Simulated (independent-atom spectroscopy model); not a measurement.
Photoelectron survey of TaTe₅Pt

Material: TaTe₅Pt, density 8.154 g/cm³ (from a DFT-relaxed cell). Simulated survey. Each area is atoms × Dirac-Hartree-Slater cross section × dipole angular factor (unpolarised light) × TPP-2M mean free path, with flat transmission and tabulated elemental binding energies, so there are no chemical shifts. The TPP-2M gap parameter is set to 0, which shortens the paths if the solid is an insulator. At this photon energy non-dipole terms are ignored and TPP-2M is extrapolated. Listed are full shells bound by more than 14 eV, with kinetic energy above 150 eV and area above 1 % of the strongest (a doublet is listed only if both partners pass the cuts on binding and kinetic energy, and then whole if its stronger partner passes 1 %); Auger lines and the 2s levels of N, O and F are left out, and shallow levels are bands in real solids.

Conditions: photon energy 9251.7 eV, 54.7° between source and analyser.

```
binding energy (eV)  assignment  relative intensity
               40.4    Te 4d5/2                 1.0
               41.9    Te 4d3/2                0.76
              103.3       Te 4p                 7.9
              169.4       Te 4s                 4.4
              226.4    Ta 4d5/2                 2.3
              237.9    Ta 4d3/2                 1.7
              314.6    Pt 4d5/2                 3.4
              331.6    Pt 4d3/2                 2.6
              400.9    Ta 4p3/2                 4.3
              463.4    Ta 4p1/2                 2.6
              519.4    Pt 4p3/2                 5.5
              563.4       Ta 4s                 2.4
              573.0    Te 3d5/2                 6.4
              583.4    Te 3d3/2                 4.6
              609.1    Pt 4p1/2                 3.2
              725.4       Pt 4s                 2.8
              820.8    Te 3p3/2                24.9
              870.8    Te 3p1/2                14.4
             1006.0       Te 3s                19.0
             1735.0    Ta 3d5/2                10.1
             1793.0    Ta 3d3/2                 7.6
             2122.0    Pt 3d5/2                14.0
             2194.0    Ta 3p3/2                16.0
             2202.0    Pt 3d3/2                10.6
             2469.0    Ta 3p1/2                 9.0
             2645.0    Pt 3p3/2                18.8
             2708.0       Ta 3s                 7.4
             3027.0    Pt 3p1/2                10.3
             3296.0       Pt 3s                 7.8
             4341.0    Te 2p3/2               100.0
             4612.0    Te 2p1/2                56.2
             4939.0       Te 2s                53.7
```

Q: How do the shares of the listed intensity compare with the atomic fractions?

A: Te: 67.3 % of the intensity, 71.4 % of the atoms; Pt: 18.2 % of the intensity, 14.3 % of the atoms; Ta: 14.5 % of the intensity, 14.3 % of the atoms. Subshell cross sections and mean free paths differ from peak to peak.
